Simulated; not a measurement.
Input and command of a calculation (plane waves; scalar-relativistic PAW potentials unless the input names others):

```yaml
crystal:
  lattice:
    - [2.9200678634, 0.0, 0.0]
    - [0.0, 2.9200678634, 0.0]
    - [0.0, 0.0, 2.9200678634]
  atoms:
    - { symbol: Be, position: [0.0, 0.0, 0.0] }
    - { symbol: Pd, position: [0.5, 0.5, 0.5] }
kpoints:
  mp_grid: { grid: [14, 14, 14] }
hamiltonian:
  xc: r2scan
scf:
  occupations: { method: gaussian, width: 0.1 }
output:
  forces: true
  eigenvalues: true
  stress: true
```

```bash
dft run input.yaml --threads 1 --pin off --max-ram 2560MiB --backend cpu --events-out ev --progress --plain --runs-dir out
```

Abridged log:
```
Basis set: ecut = 500 eV, 619 PW (Γ), exchange–correlation on 96×96×96 points (64 copies of the dense FFT grid, shifted against one another)
Bands: 14, of which v1, the nominal top of the filled ones, is band 10 counted from 1 (9 counted from 0)
Symmetry: 48 space group operations
k-points: 120 of 2744
SCF iter   1: F=—  HF=-7080.061317 eV  |F-HF|=—  |Δ(HF+E_count)|=         —  Δρ=1.24e-2  dr2=2.87e-2  dr2_τ=1.93e-2  ethr=1.77e-3  ⟨swp⟩=5.0  Hψ=9436  notcnv=0
SCF iter   2: F=—  HF=-7080.093541 eV  |F-HF|=—  |Δ(HF+E_count)|=   3.22e-2  Δρ=6.29e-3  dr2=4.24e-3  dr2_τ=6.26e-4  ethr=1.43e-4  ⟨swp⟩=2.3  Hψ=3585  notcnv=0  defer=16
SCF iter   3: F=—  HF=-7080.092464 eV  |F-HF|=—  |Δ(HF+E_count)|=   1.08e-3  Δρ=2.07e-3  dr2=7.49e-4  dr2_τ=5.46e-5  ethr=2.12e-5  ⟨swp⟩=3.0  Hψ=2991  notcnv=0  defer=16
SCF iter   4: F=—  HF=-7080.092387 eV  |F-HF|=—  |Δ(HF+E_count)|=   7.67e-5  Δρ=2.29e-4  dr2=1.55e-5  dr2_τ=1.08e-6  ethr=3.75e-6  ⟨swp⟩=2.1  Hψ=2098  notcnv=0  defer=16
SCF iter   5: F=—  HF=-7080.092397 eV  |F-HF|=—  |Δ(HF+E_count)|=   9.28e-6  Δρ=7.27e-5  dr2=6.38e-7  dr2_τ=1.30e-7  ethr=7.73e-8  ⟨swp⟩=2.2  Hψ=2319  notcnv=0  defer=16
SCF iter   6: F=-7080.092397 eV  HF=-7080.092397 eV  |F-HF|=6.96e-9  |Δ(HF+E_count)|=   4.74e-7  Δρ=9.18e-6  dr2=1.24e-8  dr2_τ=6.30e-10  ethr=5.00e-10  ⟨swp⟩=5.3  Hψ=7269  notcnv=0
SCF 1 converged in 6 iterations: F = -7080.092397 eV  dr2 = 1.24e-8
SCF converged after 6 iterations
Free energy (F): -7080.092397 eV
Harris-Foulkes:  -7080.092397 eV  (|F-HF|=6.96e-9)
Internal energy: -7080.088031 eV  (E = F + TS)
E sigma→0 (E₀):  -7080.090214 eV
Entropy (-TS):   -0.004366 eV (-2.183 meV/atom)
Fermi energy:    14.512610 eV
--- Forces (eV/Å), atoms counted from 1 ---
  atom   1  Be     0.00000000     0.00000000     0.00000000
  atom   2  Pd     0.00000000     0.00000000     0.00000000
--- Stress (GPa, compression-positive) ---
      -16.138249       0.000000       0.000000
        0.000000     -16.138249       0.000000
        0.000000       0.000000     -16.138249
  P = ⅓ Tr σ = -16.1382 GPa (-161.382 kbar)
```

Apart from outputs and empty bands, the input differs from a reference run on usual settings in hamiltonian.xc: "pbe" → "r2scan"; basis.ecutwfc: 420 → not typed. The reference, at the same geometry (not necessarily relaxed), gave pressure -13.30 GPa, largest force 0.000 eV/Å, no gap on the mesh. This run converged in 6 SCF iterations (reference: 6) with a total energy on another zero, pressure -16.14 GPa, largest force 0.000 eV/Å, no gap on the mesh.

It took 5.8 s on 1 thread of Arm Neoverse V1 (shared host), peak memory 0.38 GiB.